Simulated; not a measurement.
Here is a calculation.

input.yaml

```yaml
crystal:
  lattice:
    - [0.0, 2.732, 2.732]
    - [2.732, 0.0, 2.732]
    - [2.732, 2.732, 0.0]
  atoms:
    - { symbol: As, position: [0.5, 0.5, 0.5] }
    - { symbol: Sc, position: [0.0, 0.0, 0.0] }
hamiltonian:
  xc: pbe
  pseudopotentials: { kind: paw }
kpoints:
  mp_grid: { grid: [8, 8, 8] }
scf:
  occupations: { method: gaussian, width: 0.024 }
output:
  forces: true
  stress: true
  eigenvalues: true
  write_density: true
  write_potential: true
  elf: true
  volumetric_format: npy
```

Potentials or basis: built-in PAW.

Run with:

```console
$ dft run input.yaml --threads 2 --pin off --max-ram 5632MiB --backend cpu --events-out ev --progress --plain --runs-dir out
```

(1) Predict the pressure.

(2) What does it give for the band gap on the k mesh?

## Answers

(1) 1.0 GPa.

(2) none (metal or under the smearing width).

Cost: a run of the PBE single point behind this (2 atoms in its input) took 0.95 s of wall time on 2 threads of Arm Neoverse V1, with a peak memory of 0.32 GiB. The host was shared, so the time is rough. The program was a development build.
